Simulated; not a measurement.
All cells below were computed with PBEsol (plane-wave PAW, no spin polarisation, atoms fixed as given).

**Question.** Rank them by the largest positive Bader charge, smallest first.
A.
ZrGeSe (420 eV, 9×9×4 mesh on the cell that ran, as a rule the primitive one, fermi-dirac 0.1 eV)
```
Ge Zr Se
1.0
     3.68615    0.00000    0.00000
     0.00000    3.68615    0.00000
     0.00000    0.00000    8.23140
Ge Zr Se
2 2 2
Cartesian
  0.0000 0.0000 0.0000
  1.8431 1.8431 0.0000
  0.0000 1.8431 2.2060
  1.8431 0.0000 6.0254
  0.0000 1.8431 5.0870
  1.8431 0.0000 3.1444
```
B.
Sb2RhCl6 (420 eV, 6×6×6 mesh on the cell that ran, as a rule the primitive one, fermi-dirac 0.1 eV)
```cif
data_structure
_symmetry_space_group_name_H-M 'Fm-3m'
_symmetry_Int_Tables_number 225
_cell_length_a 9.5802
_cell_length_b 9.5802
_cell_length_c 9.5802
_cell_angle_alpha 90.000
_cell_angle_beta 90.000
_cell_angle_gamma 90.000
_cell_volume 879.29
loop_
_atom_site_label
_atom_site_type_symbol
_atom_site_symmetry_multiplicity
_atom_site_Wyckoff_symbol
_atom_site_fract_x
_atom_site_fract_y
_atom_site_fract_z
_atom_site_occupancy
Sb1 Sb 8 c 0.25000 0.75000 0.75000 1
Rh1 Rh 4 a 0.00000 0.00000 0.00000 1
Cl1 Cl 24 e 0.24000 0.00000 0.00000 1
```
C.
BAu (420 eV, 6×6×6 mesh on the cell that ran, as a rule the primitive one, fermi-dirac 0.0164 eV)
```
CELL_PARAMETERS angstrom
2.88480 -0.00171 -0.00151
-0.00171 2.88571 0.00003
-0.00151 0.00003 2.88835
ATOMIC_POSITIONS crystal
Au 0.03310 0.02580 0.02555
B 0.48949 0.46808 0.45450
```

**Answer.** C (+0.19 e), B (+0.90 e), A (+1.56 e).

Origins: BAu, a known structure type with other elements, at an estimated volume; ZrGeSe, a database entry at a rescaled volume; Sb2RhCl6, a known structure type with other elements, at an estimated volume. Caveats for one or more cells: the k mesh is coarse if the cell is a metal; many states at the Fermi level without spin polarisation, so a magnetic state may lie lower.

Cost: 3 timed runs behind this (inputs of 2 to 9 atoms) took 22 s to 1.9 min of wall time each, on one thread (processor not recorded). The program was a development build.
